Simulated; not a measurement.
Band gaps in eV at fixed geometries, by all-electron LAPW (scalar-relativistic unless marked SOC). Gaps are the smallest found on the k mesh and a high-symmetry path, without spin polarisation; semilocal functionals give too small gaps, and those under 0.4 eV may close off the mesh.

Columns without SOC leave out spin–orbit coupling, which matters for heavy atoms.

Geometries are held fixed; prototypes and MP cells needn't be known phases:

CuI: F-43m, a = 6.08 Å, b = 6.08 Å, c = 6.08 Å, α = 90.00°, β = 90.00°, γ = 90.00°; Cu 4a (0.000 0.000 0.000), I 4d (0.250 0.250 0.750); zincblende type, relaxed by us; 12×12×12 mesh, smearing 0.05 eV
BaS: F-43m, a = 7.03 Å, b = 7.03 Å, c = 7.03 Å, α = 90.00°, β = 90.00°, γ = 90.00°; Ba 4a (0.000 0.000 0.000), S 4d (0.250 0.250 0.750); zincblende type, relaxed by us; 9×9×9 mesh, smearing 0.08 eV
CdSe: F-43m, a = 6.14 Å, b = 6.14 Å, c = 6.14 Å, α = 90.00°, β = 90.00°, γ = 90.00°; Cd 4a (0.000 0.000 0.000), Se 4d (0.250 0.250 0.750); MP-relaxed cell mp-2691; 8×8×8 mesh, smearing 0.03 eV
CaO: F-43m, a = 5.24 Å, b = 5.24 Å, c = 5.24 Å, α = 90.00°, β = 90.00°, γ = 90.00°; Ca 4a (0.000 0.000 0.000), O 4d (0.250 0.250 0.750); zincblende type, relaxed by us; 11×11×11 mesh, smearing 0.05 eV
BeSe: F-43m, a = 5.07 Å, b = 5.07 Å, c = 5.07 Å, α = 90.00°, β = 90.00°, γ = 90.00°; Be 4a (0.000 0.000 0.000), Se 4c (0.250 0.250 0.250); COD 9008837, reported, may be off; 10×10×10 mesh, smearing 0.03 eV

```tsv
compound	PBE	LDA	PBEsol	r²SCAN	PBE + SOC
CuI (F-43m)	1.10	0.92	?	1.59	0.95
BaS (F-43m)	2.75	2.42	2.62	?	2.70
CdSe (F-43m)	0.55	0.27	0.43	?	0.43
CaO (F-43m)	3.27	3.08	3.15	3.70	–
BeSe (F-43m)	2.54	2.39	2.39	?	2.39
```

Problem. Give the missing entry: row "CuI (F-43m)", column "PBEsol".

Solution. 0.99.

Problem. Give the missing entry: row "BaS (F-43m)", column "r²SCAN".

Solution. 3.07.

Problem. Give the missing entry: row "CdSe (F-43m)", column "r²SCAN".

Solution. 1.04.

Problem. Fill in "r²SCAN" for the row "BeSe (F-43m)".

Solution. 3.01.

Run times: 24 timed runs behind this (inputs of 2 atoms) took 5.5 s to 5.1 min of wall time each (median 21 s), on one thread of AMD EPYC 9R45 (Zen 5) or Arm Neoverse V1 (where recorded). Some hosts were shared with other jobs. The program was a development build.
